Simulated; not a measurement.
# Al₃Ru₂: a faulty run and its cure

The input below was meant for crystalline Al₃Ru₂, with r2SCAN, plane waves and PAW.

```yaml
crystal:
  lattice:
    - [-1.538900875, 1.538900875, 7.14310203]
    - [1.538900875, -1.538900875, 7.14310203]
    - [1.538900875, 1.538900875, -7.14310203]
  atoms:
    - { symbol: Al, position: [0.0, 0.0, 0.0] }
    - { symbol: Al, position: [0.80618462, 0.80618462, 0.0] }
    - { symbol: Al, position: [0.19381538, 0.19381538, 0.0] }
    - { symbol: Ru, position: [0.60586857, 0.60586857, 0.0] }
    - { symbol: Ru, position: [0.39413143, 0.39413143, 0.0] }
basis:
  ecutwfc: 500
kpoints:
  mp_grid: { grid: [16, 16, 16] }
hamiltonian:
  xc: PW91x
scf:
  occupations: { method: gaussian, width: 0.1 }
output:
  forces: true
  stress: true
  eigenvalues: true
```

Command:

```bash
dft run input.yaml --threads 1 --pin off --max-ram 2560MiB --backend cpu --events-out ev --progress --plain --runs-dir out
```

The program printed:

```text
Error: YAML parse error: error: line 17 column 7: hamiltonian.xc: unknown variant `PW91x`, expected one of `lda`, `lda-pw`, `pw92`, `pbe`, `pbesol`, `rpbe`, `revpbe`, `blyp`, `pbe0`, `revpbe0`, `b3lyp`, `b3lyp5`, `hse06`, `wpbeh`, `hiss`, `lc_wpbe`, `cam_b3lyp`, `hf`, `r2scan`, `r2scanh`, `r2scan0`, `r2scan50`
  --> <input>:17:7
   |
15 |   mp_grid: { grid: [16, 16, 16] }
16 | hamiltonian:
17 |   xc: PW91x
   |       ^ hamiltonian.xc: unknown variant `PW91x`, expected one of `lda`, `lda-pw`, `pw92`, `pbe`, `pbesol`, `rpbe`, `revpbe`, `blyp`, `pbe0`, `revpbe0`, `b3lyp`, `b3lyp5`, `hse06`, `wpbeh`, `hiss`, `lc_wpbe`, `cam_b3lyp`, `hf`, `r2scan`, `r2scanh`, `r2scan0`, `r2scan50`
18 | scf:
19 |   occupations: { method: gaussian, width: 0.1 }
   |
```

Problem. Name the fault and the cure.

Solution. The fault is a functional's name that the program doesn't know. The name isn't in the program's list. The cure is a listed name.

The change to the input:

```diff
 hamiltonian:
-  xc: PW91x
+  xc: r2scan
```

With the mended input the run converges and gives a pressure of -0.22 GPa, a largest force of 0.009 eV/Å, no gap.

The mended run took 76 s on 1 thread of Intel(R) Xeon(R) Platinum 8259CL CPU @ 2.50GHz (Skylake/Cascade Lake), on a shared host, peak memory 0.96 GiB.